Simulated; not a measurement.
Crystal: NiTe2 (Melonite).

```
Te Ni
1.0
     3.86100    0.00000    0.00000
    -1.93050    3.34372    0.00000
     0.00000    0.00000    5.29700
Te Ni
2 1
Direct
  0.66667 0.33333 0.75000
  0.33333 0.66667 0.25000
  0.00000 0.00000 0.00000
```

* Program: an electronic-structure code
* Task: relaxation of cell and atoms
* Functional: PBEsol
* Dispersion: D3(BJ)
* Potentials or basis: built-in PAW
* Cutoff: 420 eV (not typed: the program's choice for these potentials)
* k mesh: 8 × 8 × 5
* Occupations: fermi-dirac, width 0.05 eV
* Spin: collinear spin, ferromagnetic start
* Starting moments: [0.0, 0.0, 1.0] μB

At the start: volume 22.79 Å³/atom.

How do energy, volume and symmetry change on relaxing?

It ends after 7 steps and the volume is 20.71 Å³/atom (-9.1 %); space group P-3m1 (No. 164, to 0.05 Å); moment 0.00 μB per cell.

The path:
```tsv
step	energy change (eV)	largest force (eV/Å)	volume (Å³)
1	0.0000	0.2068	68.38
2	-0.1248	0.1121	61.08
3	-0.1337	0.0159	62.49
4	-0.1358	0.0231	62.31
5	-0.1364	0.0376	62.08
6	-0.1366	0.0000	62.13
7	-0.1350	0.0002	62.13
```

Final structure:
```
Te Ni
1.0
     3.79297    0.00000    0.00000
    -1.89648    3.28481    0.00000
     0.00000    0.00000    4.98691
Te Ni
2 1
Cartesian
  1.8965 1.0949 3.6978
  0.0000 2.1899 1.2891
  0.0000 0.0000 0.0000
```

Caveat: the plane-wave basis is chosen anew once the cell has moved, so the energies of steps on either side of that aren't comparable; pairwise dispersion overbinds metals, which lowers pressure and volume; the PAW data sets come from PBE, with cores solved anew for the run's functional, which leaves a small shift of forces and pressure; the starting moments weren't kept.

Run time: the PBEsol+D3(BJ) cell relaxation behind this (3 atoms in its input) took 22 s of wall time on 2 threads of Intel Xeon Platinum 8488C (Sapphire Rapids), with a peak memory of 0.53 GiB. Command: `dft run input.yaml --threads 2 --pin off --max-ram 5632MiB --backend cpu --events-out ev --progress --plain --runs-dir out`. The host was shared with other jobs. The program was a development build.
